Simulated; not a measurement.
Band topology of TaAlO4 with spin–orbit coupling, calculated with an electronic-structure code

Space group Cmmm (No. 65), 6 atoms in the cell of the first input below: a = 4.608 Å, b = 4.608 Å, c = 3.003 Å, α = 90.00°, β = 90.00°, γ = 91.37°.

The structure comes from the Materials Project database of computed cells (whether it is a measured phase wasn't checked), with its volume kept and shape and atoms relaxed; such computed volumes mostly lie a few per cent over measured ones, and more in layered crystals (pressure -0.3 GPa with this functional, without spin–orbit coupling). Functional: PBE.

Input:

```yaml
crystal:
  lattice:
    - [3.2192081119, -3.2970700033, 0.0]
    - [3.2192081119, 3.2970700033, 0.0]
    - [0.0, 0.0, 3.0031266857]
  atoms:
    - { symbol: Al, position: [0.5, 0.5, 0.5] }
    - { symbol: O, position: [0.6917867018, 0.6917867018, 0.0] }
    - { symbol: O, position: [0.7998952096, 0.2001047904, 0.5] }
    - { symbol: O, position: [0.2001047904, 0.7998952096, 0.5] }
    - { symbol: O, position: [0.3082132982, 0.3082132982, 0.0] }
    - { symbol: Ta, position: [0.0, 0.0, 0.0] }
basis:
  ecutwfc: 420
  ecutrho_ratio: 4
kpoints:
  mp_grid: { grid: [4, 4, 6] }
hamiltonian:
  xc: pbe
scf:
  occupations: { method: gaussian, width: 0.05 }
output:
  forces: true
  stress: true
  eigenvalues: true
  populations: true
  topological_invariants: true
magnetization:
  noncollinear: true
  spin_orbit: true
```

```bash
dft run input.yaml --threads 8 --pin off --max-ram 15360MiB --backend cpu --events-out ev --progress --plain --runs-dir out
```

Time: 35 s on 8 threads of Arm Neoverse V1, on a shared host, peak memory 0.99 GiB.

Without spin–orbit coupling the gap on a 6×6×10 mesh is 1.93 eV. With it, in a separate run (self-consistent on 6×6×8, bands on 8×8×12), a gap of 1.93 eV parts the filled from the empty bands (a gap on a mesh is an upper bound, as the edges may lie between its points, so gaps on unlike meshes don't measure the coupling's effect alone). The indices are those of the lowest 40 bands, and their direct separation from the next band is open.

Odd-parity bands among them at the eight time-reversal-invariant momenta (inversion centre at 0.000 0.000 0.000):

```tsv
k	odd bands
0.0 0.0 0.0	22
0.0 0.0 0.5	22
0.0 0.5 0.0	22
0.0 0.5 0.5	22
0.5 0.0 0.0	22
0.5 0.0 0.5	22
0.5 0.5 0.0	22
0.5 0.5 0.5	22
```

What are the Z2 indices by the rule of Fu and Kane?

Each Kramers pair counts once, so δ = (−1)^(odd bands / 2): −, −, −, −, −, −, −, −. The product of all eight gives ν0, the products over the planes k_i = 1/2 the weak indices: (0;000). The Wilson-loop planes give (0;000).

The cell is scaled in volume by 0.96 and 1.05 with the atoms carried along. Do the indices change?

No.

| volume ratio | pressure with spin–orbit coupling (GPa) | smallest direct separation sampled (eV) | at k | separation | Z2 |
| --- | --- | --- | --- | --- | --- |
| 0.96 | 10.6 | 2.055 | 0.00 0.00 0.00 | open | (0;000) |
| 1.00 | -0.4 | 1.933 | 0.00 0.00 0.00 | open | (0;000) |
| 1.05 | -11.4 | 1.789 | 0.00 0.00 0.00 | open | (0;000) |

Caveats: Kohn–Sham gaps are too small; Z2 indices don't see topology that rests on crystal symmetry, and an even number of inversions cancels; atoms feel forces of up to 0.55 eV/Å at volume ratio 0.96; atoms feel forces of up to 0.63 eV/Å at volume ratio 1.05.

TaAlO4 comes out as an ordinary band insulator with trivial Z2 indices at all three volumes. The negative sign at every invariant momentum is no sign of band inversion, since what matters is that it never changes. The count of 22 odd bands is what filled O 2s and 2p shells plus Ta 5s and 5p semicore shells would give. Inversion exchanges the oxygens in pairs, which supply equal numbers of even and odd states, while Ta sits on the inversion centre and contributes the same parities at every momentum.

This fits the ionic picture of Ta(V) and Al(III), with a mainly O 2p valence band and empty Ta 5d states above it. Spin–orbit coupling can split the 5d states, but the gap is too wide for it to invert them with O 2p.

The direct separation at the zone centre shrinks steadily on expansion, probably because weaker Ta–O overlap and a smaller Madelung potential difference lower the 5d states relative to O 2p. The trivial indices don't rule out ordinary surface states in the gap.
